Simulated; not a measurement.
# Pr, dhcp: geometry optimisation

Computed with DFT, RPBE, plane waves (420 eV) with PAW, scalar-relativistic. (PAW data from PBE, frozen cores regenerated.)

k-point mesh 10×10×3, Fermi-Dirac smearing 0.05 eV, starting moments 2.00 ×4 μB. Cell and atoms relax.

Starting structure:

```yaml
crystal:
  lattice:
    - [3.67250, 0.00000, 0.00000]
    - [-1.83625, 3.18048, 0.00000]
    - [0.00000, 0.00000, 11.83540]
  atoms:
    - { symbol: Pr, position: [0.00000, 0.00000, 0.00000] }
    - { symbol: Pr, position: [0.00000, 0.00000, 0.50000] }
    - { symbol: Pr, position: [0.33333, 0.66667, 0.75000] }
    - { symbol: Pr, position: [0.66667, 0.33333, 0.25000] }
```

Question: What cell does the relaxation end in?

Answer: P6_3/mmc (spin ignored) with a = 3.713 Å, c = 12.155 Å (c/a = 3.274); 36.27 Å³ per atom against 34.56 at the start (5.0 %).

Question: How much energy does the relaxation gain?

Answer: 4.9 meV per atom.

Question: Which magnetic state does it end in?

Answer: ferromagnetic, net 2.80 μB per atom; moments 2.55 ×2, 2.54 ×2 μB.

Open f shells have many self-consistent states, so the state found may not be the lowest.

Run time: the RPBE relaxation behind this (4 atoms in its input) took 40 s (wall time) on 4 threads (processor not recorded). The program was a development build.
